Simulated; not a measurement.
## ThAs: from pressures at one cell to lattice constants

```xyz
2
Lattice="0.0000 2.9860 2.9860 2.9860 0.0000 2.9860 2.9860 2.9860 0.0000" Properties=species:S:1:pos:R:3 pbc="T T T"
Th    0.0000    0.0000    0.0000
As    2.9860    2.9860    2.9860
```

The cell is COD entry 9008741, as deposited and not checked against the literature; nothing was relaxed.

Spin–orbit coupling is left out, though it moves levels of the heavy atoms by tenths of an eV or more.

All-electron LAPW, scalar-relativistic.

Numerical set-up: a Γ-centred 11×11×11 k mesh, Fermi–Dirac smearing of 0.08 eV, basis error target 1 meV/atom, no spin polarisation.

With PBE, a Birch–Murnaghan fit over five volumes gives V0 = 27.17 Å³/atom, B0 = 99.7 GPa and B0′ = 4.35. At the listed cell (26.62 Å³/atom) the functionals give these pressures:

```tsv
functional	P (GPa)
PBE	2.10
LDA	-3.12
PBEsol	-1.36
r²SCAN	2.27
```

Problem. Taking the stiffness at this cell, B = B0 + B0′P = 108.9 GPa, to hold for all functionals, estimate each one's zero-pressure volume for this shape.

Solution. Murnaghan's form from the cell, V0 = V (1 − B0′P/B)^(−1/B0′), gives LDA 25.91, PBEsol 26.30, r²SCAN 27.21 Å³/atom, against 27.17 for PBE; in length, LDA -1.6 %, PBEsol -1.1 %, r²SCAN +0.1 % from PBE. Each functional's own stiffness differs, by 20 to 30 % at times, and the shifts of volume are uncertain by as much.

Problem. A second PBEsol run at V/V(cell) = 0.96 gives 3.22 GPa. Use both PBEsol points to improve its estimate.

Solution. The mean modulus over that step is −ΔP/Δln V = 112 GPa. A Murnaghan curve with the same B0′ through both points has B0 = 109 GPa and V0 = 26.28 Å³/atom, which confirms the first estimate of 26.30.

Problem. A second r²SCAN run at V/V(cell) = 1.04 gives -1.87 GPa. Use both r²SCAN points to improve its estimate.

Solution. The mean modulus over that step is −ΔP/Δln V = 105 GPa. A Murnaghan curve with the same B0′ through both points has B0 = 105 GPa and V0 = 27.18 Å³/atom, which replaces the first estimate of 27.21.

Time and hardware: 10 timed runs behind this (inputs of 2 atoms) needed 6.4 to 18 s of wall time each (median 10 s), on one thread of AMD EPYC 9R14 (Zen 4) or AMD EPYC 9R45 (Zen 5), where recorded. Some hosts were shared, so the times are rough. The program was a development build.
